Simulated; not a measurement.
**WO3: a faulty run and its cure**

The input below was meant for crystalline WO3, with PBE, plane waves and PAW.

```yaml
crystal:
  lattice:
    - [5.3031, 0.0, 0.0]
    - [0.0, 5.3031, 0.0]
    - [0.0, 0.0, 3.9348]
  atoms:
    - { symbol: W, position: [0.5, 0.0, 0.9336] }
    - { symbol: W, position: [0.0, 0.5, 0.0664] }
    - { symbol: O, position: [0.25, 0.75, 0.0] }
    - { symbol: O, position: [0.75, 0.75, 0.0] }
    - { symbol: O, position: [0.75, 0.25, 0.0] }
    - { symbol: O, position: [0.25, 0.25, 0.0] }
    - { symbol: O, position: [0.5, 0.0, 0.494] }
    - { symbol: O, position: [0.0, 0.5, 0.506] }
basis:
  ecutwfc: 420
kpoints:
  mp_grid: { grid: [6, 6, 8] }
hamiltonian:
  xc: pbe
scf:
  occupations: { method: gaussian, width: 0.02 }
output:
  forces: true
  stress: true
  eigenvalues: true
magnetization:
  spin_orbit: true
```

Command:

```bash
dft run input.yaml --threads 2 --pin off --max-ram 5120MiB --backend cpu --events-out ev --progress --plain --runs-dir out
```

From the log:

```text
Error: inconsistent input (magnetization.spin_orbit, magnetization.noncollinear): true requires noncollinear: true — spin–orbit coupling acts on 2-spinor wavefunctions; set both flags
```

Problem. Name the fault and the cure.

Solution. The fault is spin-orbit coupling without non-collinear spin. The coupling acts on two-component spinors. The cure is the spin-orbit key removed, as no coupling was intended (to keep it, non-collinear spin must be switched on).

Fix:

```diff
-magnetization:
-  spin_orbit: true
```

The mended run converges, with a pressure of 7.63 GPa, a gap on the mesh of 0.65 eV.

The mended run took 16 s on 2 threads of Intel(R) Xeon(R) Processor @ 2.50GHz (Skylake/Cascade Lake), with other jobs on the host, peak memory 0.49 GiB.

This form isn't the usual stable structure of the compound.